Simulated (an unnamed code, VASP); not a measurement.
# Zr: VASP beside the unnamed code

```
Zr
1.0
     0.00000    2.25950    2.25950
     2.25950    0.00000    2.25950
     2.25950    2.25950    0.00000
Zr
1
Direct
  0.00000 0.00000 0.00000
```

Alike in both runs: task relaxation of cell and atoms; functional PBE; k mesh 16 × 16 × 16; occupations gaussian, width 0.1 eV; no spin polarisation.

|  | VASP | unnamed code |
| --- | --- | --- |
| version | VASP 6.6.1 | unnamed code |
| potentials or method | VASP PAW PBE potentials, release 64 (Zr_sv) | scalar-relativistic, plane waves, PAW |
| plane-wave cutoff (eV) | 600 | 420 |
| valence electrons in the cell | 12 | 12 |

```csv
,VASP,unnamed code,unnamed code less VASP
"gap on the k mesh at the Fermi level, each at its own relaxed structure (eV)",none,none,-
relaxed volume (Å³/atom),23.20,23.19,-0.006
relaxed cell length with the largest relative difference (Å),3.201,3.201,-0.0003
```

A gap of «none» marks a metal or a gap that the smearing closes.

PBE usually gives volumes a little too large and moduli too small. Zero-point motion and thermal expansion aren't in these numbers.

Time and hardware:

|  | VASP | unnamed code |
| --- | --- | --- |
| wall time | not given | 15 s |
| run on | 1 core | 1 thread |
| processor | Intel Xeon 6975P-C (Granite Rapids) | AMD EPYC 7R43 (Zen 3) |
| launch command | `mpirun -np 1 vasp_std > vasp.out` | `dft run input.yaml --threads 1 --pin off --max-ram 2560MiB --backend cpu --events-out ev --progress --plain --runs-dir out` |

Each run was timed once on a shared host, so it is rough. The unnamed code's time covers its whole relaxation, of 4 steps. The unnamed code was a development build. These times show the scale of the cost.
